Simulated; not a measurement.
# TePdSe (P3m1): a series of runs

The runs below take TePdSe through density of states, phonons, elastic constants, with PBEsol.

All numbers are computed with an electronic-structure code; they aren't measurements. Logs are shortened: lines on timing, memory, paths and dates and some standing lists are left out, and cuts for length are marked.

## (1) The structure

Symmetry: P3m1, No. 156, trigonal system. Conventional cell: a = 3.927 Å, b = 3.927 Å, c = 5.029 Å, α = 90.00°, β = 90.00°, γ = 120.00°. Te (site symmetry 3m) is surrounded by 3 Pd at 2.66 Å. Around Pd (site symmetry 3m) lie 3 Se at 2.60 Å and 3 Te at 2.66 Å. Se (site symmetry 3m) is surrounded by 3 Pd at 2.60 Å.

The cell comes from a database or a generator and needn't be the stable form of this composition.

## (2) Density of states, PBEsol

The input, input.yaml:

```yaml
crystal:
  lattice:
    - [3.9274424298, 0.0, 0.0]
    - [-1.9637212149, 3.4012649161, 0.0]
    - [0.0, 0.0, 5.02889425]
  atoms:
    - { symbol: Te, position: [0.0, 0.0, 0.73054879] }
    - { symbol: Pd, position: [0.3333333333, 0.6666666667, 0.00891063] }
    - { symbol: Se, position: [0.6666666667, 0.3333333333, 0.26054058] }
kpoints:
  mp_grid: { grid: [8, 8, 5] }
scf:
  occupations: { method: fermi_dirac, width: 0.05 }
hamiltonian:
  xc: pbesol
  pseudopotentials: { kind: all_electron, datasets: crystal }
output:
  forces: true
  stress: true
  eigenvalues: true
  dos: { projected: false, de: 0.1, e_range: [-10, 10] }
```

Potentials or basis: all-electron PAW datasets made for the crystal.

Run with:

```sh
dft run input.yaml --threads 2 --pin off --max-ram 8192MiB --backend cpu --events-out ev --progress --plain --runs-dir out
```

What it wrote:

```text
Warning: RAYON_NUM_THREADS=2 ignored (pool sized by the plan → 2); use --threads N
hamiltonian.pseudopotentials.datasets: crystal makes datasets for this crystal and solves the spheres of its atoms anew in each pass: cutoff 320.0 eV, the density's 1280.0 eV; for an error of 0.50 meV an atom under PBE, 1.5 meV for the cell; an energy difference from a run of another recipe may be off by several times the error for the cell, under r2SCAN by more, where some 0.1 meV an atom stays at smaller errors; Se in spheres of 1.376 Å, 16 of its electrons in bands; Pd in spheres of 1.217 Å, 18 of its electrons in bands; Te in spheres of 1.376 Å, 16 of its electrons in bands
Engine: dft, x86_64-unknown-linux-gnu
Pseudopotentials: kind: all_electron
Pseudopotential: Te, paw, valence charge 16, recommended cutoff 320 eV (normal), crystal/all_electron/pbesol/scalar/gaussian/Te, Koelling and Harmon's equation, gaussian nucleus
Pseudopotential: Pd, paw, valence charge 18, recommended cutoff 320 eV (normal), crystal/all_electron/pbesol/scalar/gaussian/Pd, Koelling and Harmon's equation, gaussian nucleus
Pseudopotential: Se, paw, valence charge 16, recommended cutoff 320 eV (normal), crystal/all_electron/pbesol/scalar/gaussian/Se, Koelling and Harmon's equation, gaussian nucleus
Functional definition: PBEsol
  exchange = pbesol_x
  correlation = pbesol_c
Crystal: 3 atoms, lattice volume = 67.177 Å³
Basis set: ecut = 320 eV, 879 PW (Γ), exchange–correlation on 48×48×60 points (8 copies of the dense FFT grid, shifted against one another)
Bands: 30, of which v1, the nominal top of the filled ones, is band 25 counted from 1 (24 counted from 0)
Symmetry: 6 space group operations
Space group: P3m1 (ITA 156), of the structure as read, at distance tolerance 4.1e-5 Å
k-points: 40 of 320 (time reversal used)
Non-local potential: Te, projectors of the file, l = 0: 1, l = 1: 1, l = 2: 2
Non-local potential: Pd, projectors of the file, l = 0: 2, l = 1: 2, l = 2: 2
Non-local potential: Se, projectors of the file, l = 0: 1, l = 1: 1, l = 2: 3
PAW form: soft (Blöchl's): semilocal exchange-correlation on the pseudo side does not see the compensation charge
PAW one-centre angular grid: Te, 590 points (default); XC on its mesh's 1857 points in the sphere
PAW one-centre angular grid: Pd, 590 points (default); XC on its mesh's 1835 points in the sphere
PAW one-centre angular grid: Se, 590 points (default); XC on its mesh's 1903 points in the sphere
Initial density: superposition of atomic densities (neutral atoms: chi_scale 0, normalization atom)
Initial wavefunctions: pseudopotential atomic-orbital guess
Functional: x = pbesol(κ = 0.804, μ = 0.12345679012345678), c = pbesol(β = 0.046)
iter 1 solved again at ethr=5.05e-3 eV; its pass at ethr=1.00e-1 eV (dr2=2.53e0 eV) is discarded
SCF iter   1: F=—  HF=-388128.723906 eV  |F-HF|=—  |Δ(HF+E_count)|=         —  Δρ=6.46e-2  dr2=2.80e0  ethr=5.05e-3  ⟨swp⟩=3.8  Hψ=5905  notcnv=0
preconditioner: auto → Kerker (q_TF=auto, 2.597 Å⁻¹)  [metal: Δε(μ)=0.054 eV  Ē_g=9.032 eV  σ=0.050 eV  W_gap=0.26  n_scr=22 (ndim 8)  ℏωp=21.2 eV  f_vac=0.006  D(μ)=1.57/eV (n_scr^D=8)]
iter 2 solved again at ethr=4.32e-4 eV; its pass at ethr=5.05e-3 eV (dr2=2.16e-1 eV) is discarded
SCF iter   2: F=—  HF=-388128.354217 eV  |F-HF|=—  |Δ(HF+E_count)|=   3.70e-1  Δρ=1.64e-2  dr2=2.19e-1  ethr=4.32e-4  ⟨swp⟩=3.1  Hψ=5059  notcnv=0  defer=14
SCF iter   3: F=—  HF=-388128.304532 eV  |F-HF|=—  |Δ(HF+E_count)|=   4.97e-2  Δρ=1.03e-2  dr2=8.08e-2  ethr=4.32e-4  ⟨swp⟩=2.9  Hψ=2451  notcnv=0  defer=7
SCF iter   4: F=—  HF=-388128.299947 eV  |F-HF|=—  |Δ(HF+E_count)|=   4.59e-3  Δρ=6.42e-3  dr2=4.98e-2  ethr=1.62e-4  ⟨swp⟩=3.3  Hψ=3069  notcnv=0  defer=2
SCF iter   5: F=—  HF=-388128.293121 eV  |F-HF|=—  |Δ(HF+E_count)|=   6.83e-3  Δρ=2.29e-3  dr2=3.30e-3  ethr=9.96e-5  ⟨swp⟩=3.2  Hψ=2591  notcnv=0  defer=4
SCF iter   6: F=—  HF=-388128.296974 eV  |F-HF|=—  |Δ(HF+E_count)|=   3.85e-3  Δρ=2.21e-3  dr2=3.68e-3  ethr=6.59e-6  ⟨swp⟩=3.2  Hψ=2509  notcnv=0  defer=5
SCF iter   7: F=—  HF=-388128.296434 eV  |F-HF|=—  |Δ(HF+E_count)|=   5.39e-4  Δρ=3.92e-4  dr2=1.35e-4  ethr=6.59e-6  ⟨swp⟩=2.6  Hψ=2562  notcnv=0  defer=4
SCF iter   8: F=—  HF=-388128.296437 eV  |F-HF|=—  |Δ(HF+E_count)|=   2.22e-6  Δρ=1.05e-4  dr2=2.00e-5  ethr=2.69e-7  ⟨swp⟩=3.1  Hψ=2809  notcnv=0  defer=2
SCF iter   9: F=—  HF=-388128.296438 eV  |F-HF|=—  |Δ(HF+E_count)|=   1.44e-6  Δρ=1.77e-4  dr2=3.28e-5  ethr=3.99e-8  ⟨swp⟩=3.0  Hψ=2792  notcnv=0
SCF iter  10: F=—  HF=-388128.296433 eV  |F-HF|=—  |Δ(HF+E_count)|=   4.84e-6  Δρ=5.50e-5  dr2=5.72e-6  ethr=3.99e-8  ⟨swp⟩=3.1  Hψ=2590  notcnv=0  defer=1
SCF iter  11: F=—  HF=-388128.296432 eV  |F-HF|=—  |Δ(HF+E_count)|=   7.75e-7  Δρ=2.83e-5  dr2=1.19e-6  ethr=1.14e-8  ⟨swp⟩=3.0  Hψ=2586  notcnv=0
SCF iter  12: F=—  HF=-388128.296432 eV  |F-HF|=—  |Δ(HF+E_count)|=   1.20e-7  Δρ=1.46e-5  dr2=2.07e-7  ethr=2.38e-9  ⟨swp⟩=3.0  Hψ=2538  notcnv=0
SCF iter  13: F=-388128.296432 eV  HF=-388128.296432 eV  |F-HF|=3.85e-8  |Δ(HF+E_count)|=   3.25e-8  Δρ=8.09e-6  dr2=5.40e-8  ethr=4.15e-10  ⟨swp⟩=3.0  Hψ=2462  notcnv=0
SCF 1 converged in 13 iterations: F = -388128.296437 eV  dr2 = 5.40e-8
  Residual-converged pass: ⟨swp⟩=3.1  Hψ=2956  notcnv=0  max |occ|·‖R‖ = 6.2e-6 eV (tolerance 6.5e-6 eV)  dr2=5.31e-8  dr2_onsite=1.99e-8  max |Δocc| = 8.9e-10
SCF converged after 13 iterations
Free energy (F): -388128.296437 eV
Harris-Foulkes:  -388128.296437 eV  (|F-HF|=3.85e-8)
Internal energy: -388128.283846 eV  (E = F + TS)
E sigma→0 (E₀):  -388128.290142 eV
Entropy (-TS):   -0.012591 eV (-4.197 meV/atom)
Past the cutoff: the bands carry plane waves up to 1.75 times it, of which those up to 1.5 times it add -0.000487 eV an atom, each by itself; the spheres take 0.000496 eV an atom off the energy for waves past 1.75 times it
By the cutoff:   a pressure is off by up to 0.008 GPa (1.2 times the spheres' own share and the shells' term, over an atom's volume, and 0.004 GPa: a bound that held against runs at twice the plane waves)
Past the cutoffs: a stress includes 0.0020 GPa for waves and charges beyond them, in addition to the slope of what the spheres take
In the spheres:  the bands' charges fall short by 8.4e-7 e at most (sound up to 1e-3)
Fermi energy:    13.871551 eV
--- Per-component energies (eV) ---
  E_band       = -747.148575
  E_kinetic    = 551.434699
  E_local      = -4968.012525  (includes V_loc(G=0)·N_el)
  E_nonlocal   = -1351.179165
  E_hartree    = 2439.319093
  E_xc         = -249.583344
  E_vxc        = -323.308173  (∫ρ·V_xc dr)
  E_paw        = -394486.985005  (= ΣΔE_a)
  E_vpaw       = -15349.503766  (= ΣTr[D̂ρ^β])
  E_ewald      = -5878.048567
  E_smearing   = -0.012591  (= −TS)
  E_closure    = 15814.770968  (closes the sum)
  Σ components = -388128.296437   (vs F -388128.296437, Δ=0.00e0)
  The terms above E_closure are by the made datasets' own strengths, without shells solved beside the bands.
--- Forces (eV/Å), atoms counted from 1 ---
  atom   1  Te     0.00000000     0.00000000     0.02683734
  atom   2  Pd     0.00000000     0.00000000     0.09571733
  atom   3  Se    -0.00000000    -0.00000000    -0.12255529
  max |Σ_I F_I| component: 6.18e-7 eV/Å
--- Stress (GPa, compression-positive) ---
       -2.861876       0.000000      -0.000000
       -0.000000      -2.861876      -0.000000
       -0.000000      -0.000000      -3.228530
  P = ⅓ Tr σ = -2.9841 GPa (-29.841 kbar)
--- Band table (eV; the first three rows and the last of 40) ---
  k-point 0: bands = ["-71.2041", "-36.9774", "-36.9774", "-36.9154", "-34.2556", "-34.2469", "-34.2469", "-34.2183", "-34.2183", "-23.4549", "-23.4523", "-23.4523", "-23.4382", "-23.4382", "-0.4090", "2.7834", "7.7472", "8.7436", "8.7436", "10.5396", "10.5396", "11.6438", "13.5175", "13.5175", "14.7811", "14.7811", "15.3294", "17.1344"]
  k-point 1: bands = ["-71.2041", "-36.9774", "-36.9774", "-36.9154", "-34.2556", "-34.2469", "-34.2469", "-34.2183", "-34.2183", "-23.4548", "-23.4524", "-23.4524", "-23.4382", "-23.4382", "-0.2468", "2.3432", "8.3568", "8.7781", "8.7781", "10.5273", "10.5273", "11.6457", "13.2141", "13.2141", "14.4014", "15.1877", "15.1877", "17.6220"]
  k-point 2: bands = ["-71.2041", "-36.9774", "-36.9774", "-36.9154", "-34.2556", "-34.2469", "-34.2469", "-34.2183", "-34.2183", "-23.4547", "-23.4524", "-23.4524", "-23.4382", "-23.4382", "0.1423", "1.5892", "8.8359", "8.8359", "9.4964", "10.5105", "10.5105", "11.6147", "12.8655", "12.8655", "13.0508", "15.7442", "15.7442", "18.6416"]
  k-point 39: bands = ["-71.2040", "-36.9806", "-36.9796", "-36.9152", "-34.2555", "-34.2472", "-34.2467", "-34.2185", "-34.2182", "-23.4534", "-23.4527", "-23.4520", "-23.4364", "-23.4347", "0.8949", "2.5398", "8.0870", "8.3810", "9.3537", "9.8918", "10.2317", "10.6112", "10.8436", "11.4261", "11.6921", "15.3984", "16.0829", "20.1058"]
```

Run time: 12 s. Hardware: 2 threads of Intel Xeon 6975P-C (Granite Rapids), shared host; peak memory 0.85 GiB.

What came out:

```
Free energy            : -388128.2964 eV
Pressure               : -3.0 GPa
Largest force          : 0.123 eV/Å
Band gap on the k mesh : none (metal or under the smearing width)
```

Forces on the atoms (eV/Å):
```
Te   0.000  0.000  0.027
Pd   0.000  0.000  0.096
Se   0.000  0.000 -0.123
```

Stress tensor (GPa, compression positive):
```
-2.86  0.00  0.00
 0.00 -2.86  0.00
 0.00  0.00 -3.23
```

Levels at points of the mesh, in eV from the Fermi level:
| k point | band 22 | band 23 | band 24 | band 25 | band 26 | band 27 | band 28 |
| --- | --- | --- | --- | --- | --- | --- | --- |
| (0.00, 0.00, 0.00) | -2.23 | -0.35 | -0.35 | 0.91 | 0.91 | 1.46 | 3.26 |
| (0.00, -0.50, 0.00) | -3.13 | -3.00 | -2.83 | -2.34 | 0.19 | 2.22 | 4.50 |

States per cell in windows of 1 eV (zero at the Fermi level; states under -8 eV left out):
| from (eV) | total |
| --- | --- |
| -8.0 | 0.00 |
| -7.0 | 0.11 |
| -6.0 | 2.85 |
| -5.0 | 3.24 |
| -4.0 | 4.18 |
| -3.0 | 3.99 |
| -2.0 | 2.43 |
| -1.0 | 1.13 |
| 0.0 | 1.70 |
| 1.0 | 2.23 |
| 2.0 | 0.15 |
| 3.0 | 0.01 |
| 4.0 | 0.83 |
| 5.0 | 2.03 |
| 6.0 | 1.38 |
| 7.0 | 1.58 |

Caveat: the program warned that the printed levels may be off, so bands, gaps and densities of states are rough. Spin-orbit coupling is left out, which matters for the levels of Te.

## (3) Phonons, PBEsol

Changes to input.yaml since step 2:

```diff
@@ -15,7 +15,6 @@
   xc: pbesol
-  pseudopotentials: { kind: all_electron, datasets: crystal }
-output:
-  forces: true
-  stress: true
-  eigenvalues: true
-  dos: { projected: false, de: 0.1, e_range: [-10, 10] }
+  pseudopotentials: { kind: all_electron, lapw: { basis_error: 0.002 } }
+output: {}
+phonons:
+  method: fd
+  supercell: [1, 1, 1]
```

Potentials or basis: all-electron LAPW, scalar-relativistic.

Run with:

```sh
dft run input.yaml --threads 2 --pin off --max-ram 8192MiB --backend cpu --events-out ev --progress --plain --runs-dir out
```

What it wrote:

```text
Warning: RAYON_NUM_THREADS=2 ignored (pool sized by the plan → 2); use --threads N
LAPW: plane waves up to 8.637 Å⁻¹, error target 2.0e-3 eV per atom; small_component_spin mean_spin; Se in spheres of 1.225 Å, 24 of its electrons in bands, Dirac shells []; Pd in spheres of 1.294 Å, 28 of its electrons in bands, Dirac shells []; Te in spheres of 1.291 Å, 24 of its electrons in bands, Dirac shells [] (how accurate: hamiltonian.pseudopotentials.lapw.basis_error, Limitations)
Engine: dft, x86_64-unknown-linux-gnu
Pseudopotentials: kind: all_electron
Pseudopotential: Te, LAPW, valence charge 24, lapw/all_electron/scalar/gaussian/Te, Koelling and Harmon's equation, gaussian nucleus
Pseudopotential: Pd, LAPW, valence charge 28, lapw/all_electron/scalar/gaussian/Pd, Koelling and Harmon's equation, gaussian nucleus
Pseudopotential: Se, LAPW, valence charge 24, lapw/all_electron/scalar/gaussian/Se, Koelling and Harmon's equation, gaussian nucleus
Functional definition: PBEsol
[... 119 lines left out ...]
  k-point 39: bands = ["-311.6216", "-311.6216", "-311.5607", "-311.5607", "-311.5553", "-194.1494", "-145.9105", "-133.8392", "-133.7999", "-133.7999", "-96.0250", "-96.0070", "-96.0070", "-71.2042", "-36.9808", "-36.9798", "-36.9153", "-34.2563", "-34.2477", "-34.2471", "-34.2180", "-34.2178", "-23.4532", "-23.4526", "-23.4520", "-23.4362", "-23.4346", "0.8948", "2.5397", "8.0870", "8.3810", "9.3537", "9.8918", "10.2316", "10.6112", "10.8435", "11.4261", "11.6921", "15.3983", "16.0829", "20.1058", "20.9530", "21.6686", "22.1014", "23.1742", "23.6901"]
--- Phonons: 6 displaced members + reference (amplitude 0.01 Å, Σ member SCF iterations 36) ---
  symmetry images taken by strict's conditions (phonons.symmetry_images: auto; settled by no image being taken that strict refuses)
  ASR residual: 1.234e-3 → 0.000e0 eV/Å²; symmetrization residual: 1.140e-4 eV/Å²
  largest component of a force at the reference: 1.2e-1 eV/Å
  ASR residual per site (eV/Å²): 2.35e-4 1.23e-3 4.79e-5
  Γ frequencies (cm⁻¹): 0.00 0.00 0.00 93.52 93.52 138.96 189.67 189.67 190.43
  density of states and harmonic sums: on the 18×18×12 q-mesh, interpolated from the force constants of a 1×1×1 supercell (no non-analytic term)
  largest difference from the sums on the solved wave vectors: F 5.68e-1 eV, S 8.14e-4 and C_V 2.47e-4 eV/K
  zero-point energy: 0.066703 eV/cell   skipped modes (ω ≤ 0): 81, of them read as no rigid motion or as one in doubt: 78 (1.353e-1 modes/cell left out, lowest -50.23 cm⁻¹)   left out of the sums: 1.51e-2 of the cell's modes: C_V's classical limit lies that fraction below 3 k_B per atom; for a crystal, a wire or a layer, F and S can be off by more, and a phonons.interpolated_qmesh denser along its periods is the remedy for the sampling
```

phdos.tsv:

```text
# omega_inv_cm	omega_thz	g_bin_mean(omega)[modes/inv_cm]
# format = dft-phdos/2
# interpolated_qmesh = 18 18 12
# force_constants_supercell = 1 1 1
# lo_to_splitting: not included (the non-analytic LO-TO correction is not applied to the interpolated dynamical matrix; polar crystals: no LO-TO splitting at GAMMA, and LO and other optical branches, acoustic branches and sound speeds, and with them the density of states and the thermodynamics, can be off between the wave vectors that the force constants were sampled on, most near GAMMA; a larger extent of the force constants narrows that region and is not shown to mend the acoustic slopes)
# g_bin_mean(omega): the modes in a bin one row spacing wide, centred on omega, divided by that spacing. A flat band (one whose frequency is the same at every q-point) is counted whole in the row whose bin holds it (on the edge of two bins, in the lower row). The modes of the run's own cell are the sum of g_bin_mean times the row spacing in inv_cm (a plain sum, not the trapezoid rule); for a one-atom cell on a GAMMA-only q-mesh every row is zero, so that sum is 0, not 3
-50.225587	-1.505725	4.317874e-6
-49.731145	-1.490902	1.122647e-4
-49.236702	-1.476079	4.231516e-4
-48.742260	-1.461256	9.287779e-4
-48.247818	-1.446433	1.534249e-3
-47.753376	-1.431610	2.019275e-3
[... 493 lines left out ...]
196.501108	5.890955	2.496261e-3
196.995551	5.905778	1.089719e-4
```

phthermo.tsv:

```text
# format = dft-phthermo/1
# interpolated_qmesh = 18 18 12
# force_constants_supercell = 1 1 1
# non_analytic_term = not included (the non-analytic LO-TO correction is not applied to the interpolated dynamical matrix; polar crystals: no LO-TO splitting at GAMMA, and LO and other optical branches, acoustic branches and sound speeds, and with them the density of states and the thermodynamics, can be off between the wave vectors that the force constants were sampled on, most near GAMMA; a larger extent of the force constants narrows that region and is not shown to mend the acoustic slopes)
# zero_point_energy_ev = 6.6703459150e-2
# n_skipped_modes = 81
# share_of_modes_left_out = 1.5117741198e-2
# vibrations_at_or_below_zero_n_entries = 78
# vibrations_at_or_below_zero_modes_per_cell = 1.3528806584e-1
# vibrations_at_or_below_zero_lowest_omega_inv_cm = -50.226
# rigid_motions_known_by = geometry
# t_k	f_vib_ev	s_ev_per_k	c_v_ev_per_k
0.0000	6.6703459150e-2	0.0000000000e0	0.0000000000e0
10.0000	6.6686133554e-2	4.6648448256e-6	8.4285152721e-6
20.0000	6.6577028992e-2	1.9676112782e-5	4.6970127710e-5
30.0000	6.6228676514e-2	5.3362470741e-5	1.3046598993e-4
40.0000	6.5450800003e-2	1.0457704282e-4	2.3069093225e-4
50.0000	6.4102107475e-2	1.6635607283e-4	3.2440150853e-4
[... 93 lines left out ...]
990.0000	-1.3648271131e0	2.1446482937e-3	7.6163895732e-4
1000.0000	-1.3863119345e0	2.1523032409e-3	7.6168256338e-4
```

Run time: 2.8 min. Hardware: 2 threads of Intel Xeon 6975P-C (Granite Rapids), shared host; peak memory 0.76 GiB.

What came out:

| Property | Result |
| --- | --- |
| Free energy | -388128.2946 eV |
| Largest force | 0.123 eV/Å |
| Band gap on the k mesh | none (metal or under the smearing width) |
| Highest phonon frequency at Γ | 190 cm⁻¹ |

Forces in eV/Å, atoms in the order of the input:
```
Te   0.000  0.000  0.027
Pd   0.000  0.000  0.096
Se   0.000  0.000 -0.123
```

Phonon frequencies in cm⁻¹ (negative: imaginary):
```tsv
q point	frequencies
(0.000, 0.000, 0.000)	0 0 0 94 94 139 190 190 190
```

Caveat: a metal's response needs a denser mesh. The run has no spin-orbit coupling, so splittings on Te are missing.

## (4) Elastic constants, PBEsol

Changes to input.yaml since step 3:

```diff
@@ -10,3 +10,3 @@
 kpoints:
-  mp_grid: { grid: [8, 8, 5] }
+  mp_grid: { grid: [6, 6, 4] }
 scf:
@@ -16,5 +16,7 @@
   pseudopotentials: { kind: all_electron, lapw: { basis_error: 0.002 } }
-output: {}
-phonons:
-  method: fd
-  supercell: [1, 1, 1]
+output:
+  forces: true
+  stress: true
+elastic:
+  mode: relaxed_ion
+  stencil: two_point
```

Run with:

```sh
dft run input.yaml --threads 2 --pin off --max-ram 8192MiB --backend cpu --events-out ev --progress --plain --runs-dir out
```

Wall time 5.9 min (2 threads of Intel Xeon 6975P-C (Granite Rapids), shared host); peak memory 0.63 GiB.

Results (log left out):

```yaml
Free_energy: -388128.2860 eV
Pressure: -2.5 GPa
Band_gap_on_the_k_mesh: none (metal or under the smearing width)
Voigt_bulk_modulus: 59 GPa
```

Stress tensor (GPa, compression positive):
```
-2.39  0.00  0.00
 0.00 -2.39  0.00
 0.00  0.00 -2.74
```

Levels at points of the mesh, in eV from the Fermi level:
```
             k point  band 36  band 37  band 38  band 39  band 40  band 41
  (0.00, 0.00, 0.00)    -0.40    -0.40     0.89     0.89     1.41     3.19
 (0.00, 0.00, -0.50)    -1.11    -1.08    -1.08     1.92     1.92     4.99
 (0.00, -0.50, 0.00)    -3.06    -2.90    -2.40     0.16     2.17     4.42
(0.00, -0.50, -0.50)    -2.79    -2.02    -0.58     0.31     1.20     4.89
```

Elastic tensor in Voigt notation (GPa, in the Cartesian axes of the cell as first typed):
```
107  62  34  17   0   0
 62 107  34 -17   0   0
 33  33  62   0   0   0
 17 -17   0 -25   0   0
  0   0   0   0 -25  17
  0   0   0   0  17  22
```

Caveat: the k mesh is thin for a metal, which can move the energy by tens of meV per atom; a metal's response needs a denser mesh; the elastic tensor has a negative eigenvalue, so either the cell is unstable as it stands or the mesh is too thin.

## (5) The runs side by side

| task | potentials or basis | k mesh | cutoff (eV) | basis error allowed | gap on the mesh (eV) | pressure (GPa) | largest force (eV/Å) |
| --- | --- | --- | --- | --- | --- | --- | --- |
| density of states | all-electron PAW datasets made for the crystal | 8 × 8 × 5 | 320 | - | none | -3.0 | 0.12 |
| phonons | all-electron LAPW, scalar-relativistic | 8 × 8 × 5 | 284 | 0.002 eV/atom | none | - | 0.12 |
| elastic constants | all-electron LAPW, scalar-relativistic | 6 × 6 × 4 | 284 | 0.002 eV/atom | none | -2.5 | - |

Alike in all rows: level PBEsol; no spin polarisation; cell as given; smearing fermi-dirac 0.05 eV.

Caveats: a metal's response needs a denser mesh (some runs); the program warned that the printed levels may be off, so bands, gaps and densities of states are rough (some runs); the k mesh is thin for a metal, which can move the energy by tens of meV per atom (some runs); the elastic tensor has a negative eigenvalue, so either the cell is unstable as it stands or the mesh is too thin (some runs).

Compare energies only between runs with the same functional and basis.
